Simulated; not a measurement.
A sound run on NbRh (P4/mmm), total moment held at 0 μB (DFT, r2SCAN, PAW with the program's default frozen-core files, scalar-relativistic):

```yaml
crystal:
  lattice:
    - [2.842, 0.0, 0.0]
    - [0.0, 2.842, 0.0]
    - [0.0, 0.0, 3.809]
  atoms:
    - { symbol: Nb, position: [0.0, 0.0, 0.0] }
    - { symbol: Rh, position: [0.5, 0.5, 0.5] }
magnetization:
  spin_polarized: true
  initial_magnetization: 0.0
  spin_locking: { lock_magnetization: hard }
kpoints:
  mp_grid: { grid: [14, 14, 10] }
scf:
  occupations: { method: fermi_dirac, width: 0.03 }
  lower_state_search: "off"
hamiltonian:
  xc: r2scan
  pseudopotentials: { kind: paw }
output:
  forces: true
  stress: true
  eigenvalues: true
```

It converged in 9 iterations. The moment is held at zero, and no site carries one. Pressure 4.02 GPa.

The input is then changed, output keys apart:

```diff
+  mixing: { preconditioner: resta }
-  pseudopotentials: { kind: paw }
+  pseudopotentials: { kind: paw, source: dft }
```

Problem. How does the run end?

Solution. The run converged. Free energy -10989.9948 eV against -10979.8024 eV (not comparable, since the functional, the files or the filling changed), cell moment 0.00 μB, pressure 4.13 GPa.
```
Warning: output.stress: scf.convergence.dr2_threshold = 1e-7 eV (the SCF's general default) is looser than the 2e-10 eV advised for a printed stress (1e-10 eV for each atom of the cell: 2). What an SCF threshold leaves in a stress goes as its square root, and in the free energy as the threshold itself, and one threshold admits the most on a small cell: of the crystals measured, under no hybrid fun …
Engine: dft
Pseudopotentials: kind: paw
Pseudopotential: Nb, paw, valence charge 13, recommended cutoff 708 eV (normal), Nb.paw
Pseudopotential: Rh, paw, valence charge 17, recommended cutoff 540 eV (normal), Rh.paw
Functional definition: r2SCAN
  parameter k0 = 0.174
  parameter k1 = 0.065
  parameter a1 = 4.9479
  exchange = r2scan_x(k0 = k0, k1 = k1, a1 = a1)
  correlation = r2scan_c
Crystal: 2 atoms, lattice volume = 30.765 Å³
Basis set: ecut = 708 eV, 1321 PW (Γ), exchange–correlation on 100×100×144 points (64 copies of the dense FFT grid, shifted against one another)
Bands: 19, of which v1, the nominal top of the filled ones, is band 15 counted from 1 (14 counted from 0)
Symmetry: 16 space group operations
Space group: P4/mmm (ITA 123), of the structure as read, at distance tolerance 3.1e-5 Å
k-points: 216 of 1960
Non-local potential: Nb, projectors of the file, l = 0: 3, l = 1: 3, l = 2: 3, l = 3: 2
Non-local potential: Rh, projectors of the file, l = 0: 2, l = 1: 3, l = 2: 2, l = 3: 1
PAW form: soft (Blöchl's): semilocal exchange-correlation on the pseudo side does not see the compensation charge
[...]
  E_ewald      = -3796.805736
  E_core_change = -0.558508  (= ΣΔE_core)
  E_smearing   = -0.004350  (= −TS)
  E_closure    = 0.000000  (closes the sum)
  Σ components = -10989.994760   (vs F -10989.994760, Δ=0.00e0)
--- Forces (eV/Å), atoms counted from 1 ---
  atom   1  Nb     0.00000000    -0.00000000     0.00000000
  atom   2  Rh     0.00000000    -0.00000000     0.00000000
  max |Σ_I F_I| component: 8.20e-29 eV/Å
--- Stress (GPa, compression-positive) ---
        3.630116       0.000000       0.000000
        0.000000       3.630116       0.000000
        0.000000       0.000000       5.126612
  P = ⅓ Tr σ = 4.1289 GPa (41.289 kbar)
--- Band table (eV; the first three rows and the last of 432) ---
  k-point 0 ↑: bands = ["-60.1787", "-36.1482", "-27.3351", "-27.1176", "-27.1176", "-11.5011", "-10.9335", "-10.9335", "13.1539", "14.8167", "15.3233", "18.1918", "18.1918", "19.5928", "19.7934", "21.8883", "24.9098", "24.9098", "25.2403"]
  k-point 1 ↑: bands = ["-60.1787", "-36.1487", "-27.3338", "-27.1175", "-27.1175", "-11.5115", "-10.9342", "-10.9342", "13.3083", "14.9084", "15.3871", "18.2464", "18.2464", "19.4615", "19.8083", "21.7172", "24.6614", "24.6614", "24.8594"]
  k-point 2 ↑: bands = ["-60.1785", "-36.1501", "-27.3304", "-27.1171", "-27.1171", "-11.5386", "-10.9361", "-10.9361", "13.7531", "15.1642", "15.5721", "18.4010", "18.4010", "19.1058", "19.8479", "21.2016", "23.9725", "24.0619", "24.0619"]
  k-point 215 ↓: bands = ["-60.1369", "-35.9020", "-27.3352", "-27.3352", "-27.2858", "-11.8500", "-11.8500", "-11.3521", "16.2117", "16.9510", "17.1906", "17.1906", "18.5604", "18.5604", "19.2128", "21.2064", "23.5886", "26.7707", "29.7473"]
```

Time and hardware: of two timed runs behind this (inputs of 2 atoms), the shorter took 18 s of wall time and the longer 51 s, on one thread of Arm Neoverse V1. Launch command: `dft run input.yaml --threads 1 --pin off --max-ram 3072MiB --backend cpu --events-out ev --progress --plain --runs-dir out`. The hosts were shared with other jobs. The program was a development build.
